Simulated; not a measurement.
# TiSe: how well frozen cores do

The same cell of TiSe is computed with all-electron LAPW, PAW on the default files and datasets made for this crystal, to set the results side by side.

Method: DFT LDA, scalar-relativistic.

1 further run of the same task is left out (it didn't finish).

## (1) The structure to begin with

Symmetry: P6_3/mmc, No. 194, hexagonal system. Conventional cell: a = 3.429 Å, b = 3.429 Å, c = 6.765 Å, α = 90.00°, β = 90.00°, γ = 120.00°. Ti (site symmetry -3m) is surrounded by 6 Se at 2.60 Å. Se (site symmetry -6m2) has 6 Ti at 2.60 Å as nearest neighbours.

As a file:

```xyz
4
Lattice="3.4291 0.0000 0.0000 -1.7146 2.9697 0.0000 0.0000 0.0000 6.7651" Properties=species:S:1:pos:R:3 pbc="T T T"
Ti    0.0000    0.0000    0.0000
Ti    0.0000    0.0000    3.3826
Se    0.0000    1.9798    1.6913
Se    1.7146    0.9899    5.0739
```

Structure from a Materials Project entry, not relaxed further.

Atoms are numbered in the order of the input: Ti1, Ti2, Se3, Se4.

## (2) All-electron LAPW

The input, input.yaml:

```yaml
crystal:
  lattice:
    - [3.4291379279, 0.0, 0.0]
    - [-1.714568964, 2.9697205587, 0.0]
    - [0.0, 0.0, 6.76514164]
  atoms:
    - { symbol: Ti, position: [0.0, 0.0, 0.0] }
    - { symbol: Ti, position: [0.0, 0.0, 0.5] }
    - { symbol: Se, position: [0.3333333333, 0.6666666667, 0.25] }
    - { symbol: Se, position: [0.6666666667, 0.3333333333, 0.75] }
kpoints:
  mp_grid: { grid: [14, 14, 6] }
  band_path:
    path:
      - [0.0, 0.0, 0.0]
      - [0.5, 0.0, 0.0]
      - [0.3333333333, 0.3333333333, 0.0]
      - [0.0, 0.0, 0.0]
      - [0.0, 0.0, 0.5]
      - [0.5, 0.0, 0.5]
      - [0.3333333333, 0.3333333333, 0.5]
      - [0.0, 0.0, 0.5]
      - [0.5, 0.0, 0.5]
    npoints: 14
scf:
  occupations: { method: fermi_dirac, width: 0.05 }
hamiltonian:
  xc: lda
  pseudopotentials: { kind: all_electron, lapw: { basis_error: 0.0005 } }
output:
  forces: true
  stress: true
  eigenvalues: true
  populations: true
  dos: { projected: true, de: 0.2, e_range: [-14, 8] }
```

The run is started by

```sh
$ dft run input.yaml --threads 1 --pin off --max-ram 4096MiB --backend cpu --events-out ev --progress --plain --runs-dir out
```

The program printed:

```text
Ti: projections on atomic orbitals take those of the free atom 1s2 2s2 2p6 3s2 3p6 3d2 4s2, of charge +0.00 (hamiltonian.pseudopotentials.projection_atoms)
Se: projections on atomic orbitals take those of the free atom 1s2 2s2 2p6 3s2 3p6 3d10 4s2 4p4, of charge +0.00 (hamiltonian.pseudopotentials.projection_atoms)
LAPW: plane waves up to 8.602 Å⁻¹, error target 5.0e-4 eV per atom; small_component_spin mean_spin; Ti in spheres of 1.314 Å, 12 of its electrons in bands, Dirac shells []; Se in spheres of 1.290 Å, 24 of its electrons in bands, Dirac shells []
Engine: dft
Pseudopotentials: kind: all_electron
Pseudopotential: Ti, LAPW, valence charge 12, Koelling and Harmon's equation, gaussian nucleus
Pseudopotential: Se, LAPW, valence charge 24, Koelling and Harmon's equation, gaussian nucleus
Functional definition: SPW92
  exchange = slater_x
  correlation = pw_c
Crystal: 4 atoms, lattice volume = 68.893 Å³
Basis set: ecut = 281.9167684795413 eV, 763 PW (Γ), exchange–correlation at level 2
Bands: 44, of which v1, the nominal top of the filled ones, is band 36 counted from 1 (35 counted from 0)
Symmetry: 24 space group operations
Space group: P63/mmc (ITA 194), of the structure as read, at distance tolerance 4.1e-5 Å
k-points: 96 of 1176
Non-local potential: Ti, projectors of the file, none
Non-local potential: Se, projectors of the file, none
Initial density: superposition of atomic densities (chi_scale 0.1, normalization cell, long waves kept (reshape's long-wave potential 0.00 eV rms))
Initial wavefunctions: plane waves of lowest kinetic energy (no species holds an atomic orbital)
Functional: x = slater, c = lda
iter 1 solved again at ethr=2.33e-4 eV; its pass at ethr=1.00e-1 eV (dr2=1.68e-1 eV) is discarded
SCF iter   1: F=—  HF=-178453.091425 eV  |F-HF|=—  |Δ(HF+E_count)|=         —  Δρ=1.53e-2  dr2=1.70e-1  ethr=2.33e-4  ⟨swp⟩=2.9  Hψ=28421  notcnv=0
preconditioner: auto → Kerker (q_TF=auto, 2.748 Å⁻¹)  [metal: Δε(μ)=0.002 eV  Ē_g=7.705 eV  σ=0.050 eV  W_gap=0.01  n_scr=22 (ndim 8)  ℏωp=20.0 eV  f_vac=0.000  D(μ)=2.91/eV (n_scr^D=22)]
SCF iter   2: F=—  HF=-178453.008298 eV  |F-HF|=—  |Δ(HF+E_count)|=   8.31e-2  Δρ=9.49e-3  dr2=8.19e-2  ethr=2.33e-4  ⟨swp⟩=2.9  Hψ=13729  notcnv=0
SCF iter   3: F=—  HF=-178452.992574 eV  |F-HF|=—  |Δ(HF+E_count)|=   1.57e-2  Δρ=7.81e-3  dr2=5.63e-2  ethr=1.14e-4  ⟨swp⟩=2.2  Hψ=13557  notcnv=0
SCF iter   4: F=—  HF=-178452.979559 eV  |F-HF|=—  |Δ(HF+E_count)|=   1.30e-2  Δρ=3.08e-3  dr2=1.01e-2  ethr=7.83e-5  ⟨swp⟩=2.0  Hψ=12857  notcnv=0
SCF iter   5: F=—  HF=-178452.976631 eV  |F-HF|=—  |Δ(HF+E_count)|=   2.93e-3  Δρ=1.32e-3  dr2=1.80e-3  ethr=1.40e-5  ⟨swp⟩=2.0  Hψ=12856  notcnv=0
SCF iter   6: F=—  HF=-178452.976371 eV  |F-HF|=—  |Δ(HF+E_count)|=   2.60e-4  Δρ=4.81e-4  dr2=1.87e-4  ethr=2.50e-6  ⟨swp⟩=2.0  Hψ=12856  notcnv=0
iter 7 solved again at ethr=1.68e-8 eV; its pass at ethr=2.60e-7 eV (dr2=1.21e-5 eV) is discarded
SCF iter   7: F=—  HF=-178452.976295 eV  |F-HF|=—  |Δ(HF+E_count)|=   7.56e-5  Δρ=1.51e-4  dr2=1.21e-5  ethr=1.68e-8  ⟨swp⟩=2.0  Hψ=21560  notcnv=0
SCF iter   8: F=—  HF=-178452.976297 eV  |F-HF|=—  |Δ(HF+E_count)|=   2.11e-6  Δρ=2.44e-5  dr2=5.50e-7  ethr=1.68e-8  ⟨swp⟩=2.0  Hψ=12856  notcnv=0
SCF iter   9: F=-178452.976297 eV  HF=-178452.976297 eV  |F-HF|=5.42e-8  |Δ(HF+E_count)|=   7.44e-8  Δρ=7.72e-6  dr2=6.85e-8  ethr=7.64e-10  ⟨swp⟩=2.0  Hψ=12856  notcnv=0
SCF 1 converged in 9 iterations: F = -178452.976297 eV  dr2 = 6.85e-8
NSCF: frozen V_eff on 113 k-points
SCF converged after 9 iterations
Free energy (F): -178452.976297 eV
Harris-Foulkes:  -178452.976297 eV  (|F-HF|=5.42e-8)
Internal energy: -178452.952626 eV  (E = F + TS)
E sigma→0 (E₀):  -178452.964462 eV
Entropy (-TS):   -0.023671 eV (-5.918 meV/atom)
Fermi energy:    14.706155 eV
--- Per-component energies (eV) ---
  E_band       = -3268.713980
  E_kinetic    = 181946.499102
  E_xc         = -6817.389755
  E_electrostatic = -353582.061973  (all electrons and nuclei)
  E_smearing   = -0.023671  (= −TS)
  E_closure    = 0.000000  (closes the sum)
  E_atoms      = -178424.717360  (free atoms, spherical and without spin; not in F)
  Σ components = -178452.976297   (vs F -178452.976297, Δ=0.00e0)
  Basis errors (estimates in eV, not in F): energy 1.4e-4 per atom: plane waves 1.2e-4 (6.7e-5 summed), levels above the bands 1.5e-31, relativity 3.8e-9, radial functions 2.0e-5, core shells 4.2e-7; eigenvalues (radial functions only) 5.3e-7; not estimated: angular momenta, meshes, grids; target (lapw.basis_error) 5.0e-4; muffin-tin radii Ti 1.314 Å, Se 1.290 Å
--- Forces (eV/Å), atoms counted from 1 ---
  atom   1  Ti    -0.00000000    -0.00000000     0.00000000
  atom   2  Ti     0.00000000     0.00000000     0.00000000
  atom   3  Se     0.00000000    -0.00000000     0.00000000
  atom   4  Se    -0.00000000     0.00000000     0.00000000
  max |Σ_I F_I| component: 4.63e-18 eV/Å
--- Stress (GPa, compression-positive) ---
       -7.878665      -0.000000       0.000000
       -0.000000      -7.878665       0.000000
        0.000000       0.000000      -8.057571
  P = ⅓ Tr σ = -7.9383 GPa (-79.383 kbar)
--- Band table (eV; the first three rows and the last of 96) ---
  k-point 0: bands = ["-193.2710", "-193.2710", "-133.3169", "-133.3169", "-133.3049", "-133.3049", "-133.3049", "-133.3049", "-42.0653", "-42.0573", "-34.0794", "-34.0794", "-34.0793", "-34.0793", "-34.0745", "-34.0742", "-34.0637", "-34.0637", "-34.0636", "-34.0636", "-18.7779", "-18.6578", "-18.6008", "-18.6008", "-18.5903", "-18.5903", "-0.9612", "0.0928", "7.2441", "11.4399", "11.4399", "11.7787", "12.7741", "13.7349", "13.7349", "14.4779", "14.4779", "14.6997", "14.6997", "15.7518", "15.7518", "16.1040", "18.0432", "18.4197"]
  k-point 1: bands = ["-193.2710", "-193.2710", "-133.3169", "-133.3169", "-133.3049", "-133.3049", "-133.3049", "-133.3049", "-42.0648", "-42.0579", "-34.0793", "-34.0793", "-34.0793", "-34.0793", "-34.0745", "-34.0742", "-34.0637", "-34.0637", "-34.0636", "-34.0636", "-18.7700", "-18.6659", "-18.6001", "-18.6001", "-18.5910", "-18.5910", "-0.9022", "0.0062", "7.4571", "11.0765", "11.5191", "11.5191", "13.2737", "13.2737", "13.3095", "14.7457", "14.7457", "14.9278", "14.9278", "15.7766", "15.7766", "15.8670", "18.2274", "18.2274"]
  k-point 2: bands = ["-193.2710", "-193.2710", "-133.3169", "-133.3169", "-133.3049", "-133.3049", "-133.3049", "-133.3049", "-42.0633", "-42.0593", "-34.0793", "-34.0793", "-34.0793", "-34.0793", "-34.0744", "-34.0742", "-34.0637", "-34.0637", "-34.0636", "-34.0636", "-18.7482", "-18.6881", "-18.5982", "-18.5982", "-18.5929", "-18.5929", "-0.7345", "-0.2149", "8.0532", "9.9887", "11.7545", "11.7545", "12.6574", "12.6574", "14.0104", "14.8744", "14.8744", "15.1857", "15.1857", "15.3205", "16.1918", "16.1918", "17.7016", "17.7016"]
  k-point 95: bands = ["-193.2710", "-193.2710", "-133.3169", "-133.3169", "-133.3049", "-133.3049", "-133.3049", "-133.3049", "-42.0484", "-42.0484", "-34.0801", "-34.0801", "-34.0795", "-34.0795", "-34.0729", "-34.0729", "-34.0623", "-34.0623", "-34.0618", "-34.0618", "-18.6917", "-18.6917", "-18.6859", "-18.6859", "-18.6722", "-18.6722", "0.8712", "0.8712", "8.6691", "8.6691", "9.3555", "9.3555", "10.0173", "10.0173", "14.2775", "14.2775", "15.9377", "15.9377", "16.0760", "16.0760", "16.3942", "16.3942", "18.4647", "18.4647"]
--- Löwdin populations: 4 sites ---
  site symbol       q [e]
     0     Ti     21.5893
     1     Ti     21.5893
     2     Se     34.2532
     3     Se     34.2532
  spilling = 0.002813 (of n_electrons = 112.000000)
```

It took 91 s on 1 thread, shared host.

Read from it: pressure -7.94 GPa; no gap.

At the corners of the path (eV, zero at the Fermi level):

```csv
point,band 33,band 34,band 35,band 36,band 37,band 38,band 39
Γ,-1.93,-0.97,-0.97,-0.23,-0.23,-0.01,-0.01
M,-3.89,-2.64,-1.78,-0.83,0.56,1.50,1.64
K,-4.78,-4.62,-0.06,-0.06,0.66,0.66,0.88
Γ,-1.93,-0.97,-0.97,-0.23,-0.23,-0.01,-0.01
A,-2.57,-2.57,-0.03,-0.03,0.35,0.35,0.35
L,-3.38,-3.38,-1.14,-1.14,1.54,1.54,1.56
H,-4.69,-4.69,-0.40,-0.40,1.24,1.24,1.39
A,-2.57,-2.57,-0.03,-0.03,0.35,0.35,0.35
L,-3.38,-3.38,-1.14,-1.14,1.54,1.54,1.56
```

States per cell, counted by energy window (eV from the Fermi level, on a grid of 0.20 eV):

```csv
from,to,total,Ti 3d,Se 4p
-10,-9,0.00,0.00,0.00
-9,-8,0.00,0.00,0.00
-8,-7,0.07,0.01,0.04
-7,-6,2.00,0.25,1.45
-6,-5,2.03,0.28,1.52
-5,-4,4.00,0.85,2.99
-4,-3,2.76,0.77,1.93
-3,-2,1.01,0.28,0.71
-2,-1,0.76,0.58,0.13
-1,0,3.07,2.71,0.12
0,1,3.42,3.09,0.18
1,2,7.23,6.37,0.50
2,3,3.32,2.32,0.61
3,4,2.32,1.37,0.62
```

(Part 1 of 2 ends here.)
